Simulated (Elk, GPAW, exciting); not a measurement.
Programs and potentials compared: the equilibrium volume of 9 crystals

The same calculation (PBEsol, Γ-centred k mesh with a spacing near 0.25 Å⁻¹, Fermi-Dirac smearing of 0.05 eV, no spin-orbit coupling) was run on each cell with:

- A: GPAW, PAW data sets generated for this functional, cutoffs 600 to 800 eV
- B: Elk, APW+lo, large basis, all-electron
- C: exciting, all-electron LAPW+lo, shipped species files, valence relativity iora*

Volumes are energy minima over scaled cells at fixed shape and fractions. Among the elements in a form other than the usual one at room conditions: Al, Ti, Ga. Not every cell is the stable form of its formula. Spin polarisation and spin-orbit coupling are off unless named.

| crystal | A (Å³/atom) | B (Å³/atom) | C (Å³/atom) |
| --- | --- | --- | --- |
| WC (P-6m2, 2 atoms) | 10.280 | 10.291 | 10.296 |
| TaN (P-6m2, 2 atoms) | 10.644 | 10.629 | 10.635 |
| HfN (Fm-3m) | 11.440 | 11.403 | 11.412 |
| TiSi (Cmmm, 2 atoms) | 14.259 | 14.183 | 14.188 |
| TiAl (P4/mmm, 2 atoms) | 15.848 | 15.781 | 15.785 |
| NbW (Cmmm, 2 atoms) | 16.390 | 16.436 | 16.447 |
| Al (P6_3/mmc, 2 atoms) | 16.418 | 16.385 | 16.393 |
| Ti (Fm-3m) | 16.727 | 16.651 | 16.654 |
| Ga (I4/mmm, 1 atom) | 17.739 | 17.636 | 17.632 |

Against the mean of the all-electron results, the mean absolute deviation is A 0.33 %. The largest single deviation is +0.60 %, for Ga in A. The figures use the values as printed. The all-electron reference has errors of its own basis, so a deviation may be partly its. Meshes of this size aren't converged for metals, which the comparison doesn't need. The functional is the same throughout, so these differences measure potentials, basis sets and numerical settings.

Wall-clock times, where recorded: PBEsol equation of state in GPAW (9 runs), 72 s to 5.2 min each on one thread. They ran on various AMD EPYC, Arm Neoverse and Intel Xeon processors. The hosts were shared with other jobs.
